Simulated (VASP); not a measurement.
The system is ZnCu2SnSe4.

```
Zn Cu Sn Se
1.0
    -2.83251    2.83251    5.66312
     2.83251   -2.83251    5.66312
     2.83251    2.83251   -5.66312
Zn Cu Sn Se
1 2 1 4
Cartesian
  0.0000 2.8325 2.8316
  2.8325 0.0000 2.8316
  0.0000 0.0000 0.0000
  0.0000 0.0000 5.6631
  1.5321 1.4760 4.1839
  1.3004 1.3565 -1.4792
  -1.4760 1.5321 7.1423
  4.3085 1.3004 1.4792
```

The cell comes from a database or a generator and needn't be the stable form of this composition.

Base run:

```yaml
Program: VASP 6.6.1
Functional: PBE
Potentials_or_basis: VASP PAW PBE potentials, release 64 (Zn, Cu, Sn_d, Se)
Cutoff: 520 eV
k_mesh: 10 × 10 × 10
Occupations: methfessel-paxton, width 0.1 eV
Spin: no spin polarisation
```

Its results: pressure 3.4 GPa; largest force 0.047 eV/Å.

The run is repeated on the same cell with these changes: functional from PBE to LDA; potentials or basis from VASP PAW PBE potentials, release 64 (Zn, Cu, Sn_d, Se) to VASP PAW LDA potentials, release 64 (Zn, Cu, Sn_d, Se). What comes out?

Pressure -2.2 GPa; largest force 0.028 eV/Å.

Caveats: the run has no spin polarisation.

Wall times with 8 atoms in the input: LDA band structure, 10 min; PBE band structure, 11 min. They ran on 4 MPI ranks of AMD EPYC 9R14 (Zen 4). Launch command: `mpirun -np 4 vasp_std > vasp.out`. This isn't a like-for-like benchmark. The hosts were shared with other jobs.
